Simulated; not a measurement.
# Al2Cu: relaxing cell and atoms and elastic constants

The task, for Al2Cu: 2 runs in a chain (relaxing cell and atoms and elastic constants).

Computed with an electronic-structure code (DFT PBE, scalar-relativistic, plane waves, PAW, unless a step's input says otherwise).

**The experiment to reproduce.**

From a printed reference work, monograph, for a bulk crystal of Al2Cu: lattice constant a 6.067 Å; lattice constant c 4.877 Å.

How close the calculation comes is told below.

### 1 The structure to begin with

It takes space group I4/mcm (No. 140, tetragonal). Conventional cell: a = 6.067 Å, b = 6.067 Å, c = 4.877 Å, α = 90.00°, β = 90.00°, γ = 90.00°. Al (site symmetry m2m) has 4 Cu at 2.59 Å and 3 Al at 2.71 to 2.90 Å as nearest neighbours. Cu (site symmetry 422) is surrounded by 2 Cu at 2.44 Å and 8 Al at 2.59 Å.

As a file:

```
Al Cu
1.0
    -3.03350    3.03350    2.43850
     3.03350   -3.03350    2.43850
     3.03350    3.03350   -2.43850
Al Cu
4 2
Direct
  0.65810 0.15810 0.81620
  0.15810 0.34190 0.50000
  0.34190 0.84190 0.18380
  0.84190 0.65810 0.50000
  0.25000 0.25000 0.00000
  0.75000 0.75000 0.00000
```

The structure rests on an entry of the Crystallography Open Database; cell or positions may have been set otherwise for this series.

### 2 Relaxing cell and atoms: Al2Cu, no spin

Contents of input.yaml:

```yaml
crystal:
  lattice:
    - [-3.0335, 3.0335, 2.4385]
    - [3.0335, -3.0335, 2.4385]
    - [3.0335, 3.0335, -2.4385]
  atoms:
    - { symbol: Al, position: [0.6581, 0.1581, 0.8162] }
    - { symbol: Al, position: [0.1581, 0.3419, 0.5] }
    - { symbol: Al, position: [0.3419, 0.8419, 0.1838] }
    - { symbol: Al, position: [0.8419, 0.6581, 0.5] }
    - { symbol: Cu, position: [0.25, 0.25, 0.0] }
    - { symbol: Cu, position: [0.75, 0.75, 0.0] }
scf:
  occupations: { method: gaussian, width: 0.1 }
output:
  forces: true
  stress: true
  eigenvalues: true
  write_density: true
  write_potential: true
  elf: true
  volumetric_format: npy
kpoints:
  mp_grid: { grid: [14, 14, 14] }
hamiltonian:
  xc: pbe
relax:
  f_tol: 0.003
  max_steps: 60
  cell: { stress_tol: 0.02 }
```

On the command line:

```bash
$ dft run input.yaml --threads 8 --pin off --max-ram 24576MiB --backend cpu --events-out ev --progress --plain --runs-dir out
```

Output, shortened:

```text
Warning: RAYON_NUM_THREADS=8 ignored (pool sized by the plan → 8); use --threads N
[...]
Pseudopotentials: kind: paw
Pseudopotential: Al, paw, valence charge 3, recommended cutoff 420 eV (normal), Al.paw
Pseudopotential: Cu, paw, valence charge 19, recommended cutoff 420 eV (normal), Cu.paw
Functional definition: PBE
[...]
Crystal: 6 atoms, lattice volume = 89.758 Å³
Basis set: ecut = 420 eV, 1729 PW (Γ), exchange–correlation on 72×72×72 points (8 copies of the dense FFT grid, shifted against one another)
Bands: 31, of which v1, the nominal top of the filled ones, is band 25 counted from 1 (24 counted from 0)
Symmetry: 16 space group operations
Space group: I4/mcm (ITA 140), of the structure as read, at distance tolerance 4.5e-5 Å
k-points: 244 of 2744
[...]
SCF iter   1: F=—  HF=-15401.336615 eV  |F-HF|=—  |Δ(HF+E_count)|=         —  Δρ=5.01e-3  dr2=1.90e-2  ethr=1.77e-3  ⟨swp⟩=7.8  Hψ=37721  notcnv=0  defer=1
[...]
relax step   1: F+E_penalty+E_count = -15401.33496166 eV  Δ(F+E_penalty+E_count) = +0.000e0 eV  max|allowed force component| = 1.415e-2 eV/Å  Δτ_max = 0.0000 Å  P = -0.321 GPa  Ω = 89.758 Å³  (7 SCF iters, dr2 threshold 1.00e-7 eV, accepted)
[...]
relax step   5: F+E_penalty+E_count = -15401.33540987 eV  Δ(F+E_penalty+E_count) = -1.555e-6 eV  max|allowed force component| = 1.361e-4 eV/Å  Δτ_max = 0.0000 Å  P = +0.005 GPa  Ω = 89.471 Å³  energy of the carried Pulay correction = +3.785e-7 eV  (6 SCF iters, accepted)
[...]
Entropy (-TS):   -0.010600 eV (-1.767 meV/atom)
Fermi energy:    10.340999 eV
[...]
--- Forces (eV/Å), atoms counted from 1 ---
  atom   1  Al     0.00013633     0.00013633     0.00000000
  atom   2  Al    -0.00013633     0.00013633     0.00000000
  atom   3  Al    -0.00013633    -0.00013633     0.00000000
  atom   4  Al     0.00013633    -0.00013633     0.00000000
  atom   5  Cu     0.00000000     0.00000000     0.00000000
  atom   6  Cu    -0.00000000     0.00000000     0.00000000
[...]
--- Stress (GPa, compression-positive) ---
        0.002608      -0.000000      -0.000000
       -0.000000       0.002608      -0.000000
        0.000000      -0.000000       0.008478
  P = ⅓ Tr σ = 0.0046 GPa (0.046 kbar)
--- Band table (eV; the first three rows and the last of 244) ---
[...]
--- Relaxed structure (4 steps of the walk, 4 accepted, 2 SCFs on fresh bases) ---
  F+E_penalty+E_count = -15401.33541023 eV   max|allowed force component| = 1.363e-4 eV/Å   (the final SCF, on the basis selected at the relaxed cell)
  cell:  # Å, volume = 89.4710 Å³
    - [-3.028654632586489, 3.028654632586489, 2.4385010460623846]
    - [3.028654632586489, -3.028654632586489, 2.4385010460623846]
    - [3.028654632586489, 3.028654632586489, -2.4385010460623846]
  atoms:
    - { symbol: Al, position: [0.6584377693803647, 0.15843776938036472, 0.8168755387607294] }
    - { symbol: Al, position: [0.15843776938036472, 0.34156223061963525, 0.5] }
    - { symbol: Al, position: [0.3415622306196353, 0.8415622306196353, 0.18312446123927054] }
    - { symbol: Al, position: [0.8415622306196352, 0.6584377693803647, 0.5] }
    - { symbol: Cu, position: [0.25, 0.25, -7.446034369577869e-22] }
    - { symbol: Cu, position: [0.7500000000000001, 0.7500000000000001, -7.446034369578275e-22] }
```

Wall time 34 s (8 threads of Intel Xeon Platinum 8488C (Sapphire Rapids), shared host); peak memory 0.89 GiB.

The steps of the relaxation:

```
step  energy from step 1 (eV/cell)  largest force component (eV/Å)  pressure (GPa)  volume (Å³)
   1                        0.0000                          0.0142           -0.32        89.76
   2                       -0.0005                          0.0056           -0.08        89.55
   3                       -0.0006                          0.0004            0.00        89.47
   4                       -0.0004                          0.0004            0.00        89.47
   5                       -0.0004                          0.0001            0.00        89.47
   6                       -0.0004                          0.0001            0.00        89.47
```

Step 1 is the start. Steps 4, 6 each repeat the geometry before them on a plane-wave basis chosen anew, so the energy can jump there without any move.

Lengths and angles in the start's conventional setting:

|  | before | after | change |
| --- | --- | --- | --- |
| a (Å) | 6.067 | 6.057 | -0.2 % |
| b (Å) | 6.067 | 6.057 | -0.2 % |
| c (Å) | 4.877 | 4.877 | 0.0 % |
| volume (Å³/atom) | 14.96 | 14.91 | -0.3 % |
| shortest distance (Å) | 2.438 | 2.439 | 0.0 % |
| space group (0.01 Å) | I4/mcm | I4/mcm | same |

The run keeps the 16 symmetry operations of the start, so it could not have lowered the symmetry.

The maps below are laid out on this run's own conventional cell (a, b, c = 6.057, 6.057, 4.877 Å).

Density in a lattice plane of the grid's cell (edges 6.06 and 6.06 Å, at 0.000 of the third edge), which holds Al.

Values in e/Å³, 12 rows by 12 columns:
```
0.29 0.26 0.19 0.15 0.13 0.17 0.23 0.17 0.09 0.18 0.25 0.26
0.22 0.25 0.21 0.16 0.12 0.13 0.19 0.09 0.06 0.12 0.21 0.19
0.20 0.18 0.12 0.15 0.15 0.15 0.20 0.18 0.12 0.15 0.15 0.15
0.19 0.09 0.06 0.12 0.21 0.19 0.22 0.25 0.21 0.16 0.12 0.13
0.23 0.17 0.09 0.18 0.25 0.26 0.29 0.26 0.19 0.15 0.13 0.17
0.25 0.23 0.19 0.20 0.22 0.29 0.34 0.29 0.22 0.20 0.19 0.23
0.23 0.17 0.13 0.15 0.19 0.26 0.29 0.26 0.25 0.18 0.09 0.17
0.19 0.13 0.12 0.16 0.21 0.25 0.22 0.19 0.21 0.12 0.06 0.09
0.20 0.15 0.15 0.15 0.12 0.18 0.20 0.15 0.15 0.15 0.12 0.18
0.22 0.19 0.21 0.12 0.06 0.09 0.19 0.13 0.12 0.16 0.21 0.25
0.29 0.26 0.25 0.18 0.09 0.17 0.23 0.17 0.13 0.15 0.19 0.26
0.34 0.29 0.22 0.20 0.19 0.23 0.25 0.23 0.19 0.20 0.22 0.29
```
Columns run along the first of these edges and rows up along the second, over one cell in 12 and 12 even steps from the bottom left corner. Atoms in the plane (fractional): Al at (0.16, 0.66), Al at (0.34, 0.16), Al at (0.84, 0.34), Al at (0.66, 0.84).

ELF in the same plane.

Ten even steps from ' ' (0.03) to '@' (0.86):
```
::----============**##%%@@@@##--..::++****==----
--====++++==----::--++##%%**::      ::****++==--
==++******++--::::::--++**--  ..--  ..++**++====
++**##**++==----::::--==++::    ..    --++++====
++++--..  ..::--==----==++++--..  ..::--==----==
++::    ..    --++++====++**##**++==----::::--==
**--  ..::  ..++**++======++******++--::::::--++
%%**::      ::****++==----====++++==----::--++##
@@@@##--..::++****==----::----============**##%%
@@@@%%##++++++++++==--::::::--==++++++++++##%%@@
@@%%##**============----::----==****++::..--##@@
%%##++--::----==++++====----==++****::      ::**
**++--::::::--++******++======++**++..  ::..  --
++==--::::----==++**##**++====++++--    ..    ::
++==----==--::..  ..--++++==----==--::..  ..--++
++====++++--    ..    ::++==--::::----==++**##**
======++**++..  --..  --**++--::::::--++******++
----==++****::      ::**%%##++--::----==++++====
::----==****++::..--##@@@@%%##**============----
::::--==++++++++++##%%@@@@@@%%##++++++++++==--::
```
Columns run along the first of these edges and rows up along the second, over one cell in 24 and 20 even steps from the bottom left corner. Atoms in the plane (fractional): Al at (0.16, 0.66), Al at (0.34, 0.16), Al at (0.84, 0.34), Al at (0.66, 0.84).

Both are smooth fields of the valence electrons: close to the nuclei they are not physical.

The highest ELF values outside the cores: 0.86 on the Al–Al line, 1.4 Å from Al; 0.64 on the Al–Cu line, 1.0 Å from Al; 0.64 beside Al, off the lines to its neighbours, 1.0 Å from Al.

(Part 1 of 2 ends here.)
